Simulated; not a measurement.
Polymorphs and borrowed structures of Bi₂S₂O

Bi₂S₂O was placed in 8 structures, taken from a database of computed structures, borrowed from other compounds or built from prototypes, and relaxed with PBEsol and then r2SCAN+rVV10 in a PAW code, symmetry kept. Energies are static, from a final single point; gaps are the least over its mesh and special points. Computed values for non-magnetic cells; some structures come from databases, others from prototypes and may be hypothetical.

```tsv
start	ends in	volume (Å³/atom)	energy, r2SCAN+rVV10 (meV/atom)	gap, r2SCAN+rVV10 (eV)	shaken (PBEsol)
Ba2I2O type (No. 72)	Ibam	21.63	78	1.63	not tested
La2Fe2I type (No. 194)	P6_3/mmc	22.77	274	0.48	not tested
database cell P4/nmm (10 atoms)	P4/nmm	21.69	0	1.16	not tested
K2P2Pd type (No. 63)	Cmcm	25.21	491	metal	not tested
Li2H2Pd type (No. 139)	I4/mmm	20.27	622	metal	not tested
K2Te2Pd type (No. 71)	Immm	19.89	291	0.19	falls 63 meV
Sb2Te2Se type (No. 160)	R3m	21.81	157	1.82	returns (10 atoms)
Bi2Te2S type (No. 166)	R-3m	22.51	207	0.54	not tested
```
Energies count from the lowest cell; the last column tells what a randomly displaced small cell does when relaxed without symmetry, which tests only the distortions that fit it.

Of the symmetric cells the lowest is the one started from database cell P4/nmm (10 atoms), which ends in P4/nmm (No. 129), 78 meV an atom below the next (Ba2I2O type (No. 72)). Other structures, not tried here, could lie lower.

The cells shaken are PBEsol's, whose volumes can differ from those tabled by ten per cent. The falls are PBEsol's, in meV an atom on the shaken cell's own mesh; a cell that falls isn't a minimum, and its place in the table may change once it distorts.

The cells in order of energy (the first three):
- database cell P4/nmm (10 atoms): P4/nmm, 21.69 Å³ an atom. Bi is surrounded by 6 S at 2.50–3.33 Å; Bi is surrounded by 4 O at 2.34 Å and 4 S at 3.10 Å; S is surrounded by 5 Bi at 2.82–3.33 Å; S is surrounded by 5 Bi at 2.50–3.10 Å; O is surrounded by 4 Bi at 2.34 Å.
- Ba2I2O type (No. 72): Ibam, 21.63 Å³ an atom. Around Bi lie 2 O at 2.34 Å and 5 S at 2.66–3.08 Å; around S lie 5 Bi at 2.66–3.08 Å; around O lie 4 Bi at 2.34 Å.
- Sb2Te2Se type (No. 160): R3m, 21.81 Å³ an atom. Bi is surrounded by 6 S at 2.73–2.89 Å; Bi is surrounded by 3 O at 2.30 Å and 3 S at 3.02 Å; S is surrounded by 3 Bi at 2.73 Å; S is surrounded by 6 Bi at 2.89–3.02 Å; O is surrounded by 3 Bi at 2.30 Å.

The lowest symmetric cell:
```
CELL_PARAMETERS angstrom
3.94885 0.00000 0.00000
0.00000 3.94885 0.00000
0.00000 0.00000 13.91022
ATOMIC_POSITIONS crystal
Bi 0.00000 0.50000 0.86704
Bi 0.50000 0.00000 0.13296
Bi 0.50000 0.00000 0.58977
Bi 0.00000 0.50000 0.41023
S 0.50000 0.00000 0.89334
S 0.00000 0.50000 0.10666
S 0.00000 0.50000 0.68707
S 0.50000 0.00000 0.31293
O 0.00000 0.00000 0.50000
O 0.50000 0.50000 0.50000
```

Spin-orbit coupling is left out; in compounds of Pb, Bi, Tl or Hg it can lower a gap by up to about 1 eV, split its edges or invert the bands.

Wall times with 5 to 10 atoms in the input: r2SCAN+rVV10 single point (8 runs), 18 to 47 s each; PBEsol relaxation (10 runs), 26 s to 14 min each; r2SCAN+rVV10 relaxation (8 runs), 95 s to 5.5 min each. They ran on 2 to 4 threads of various AMD EPYC, Arm Neoverse and Intel Xeon processors. Launch command of the longest: `dft run input.yaml --threads 2 --pin off --max-ram 2211MiB --backend cpu --events-out ev --progress --plain --runs-dir out`. This isn't a like-for-like benchmark. The hosts were shared, so the times are rough. The program was a development build.
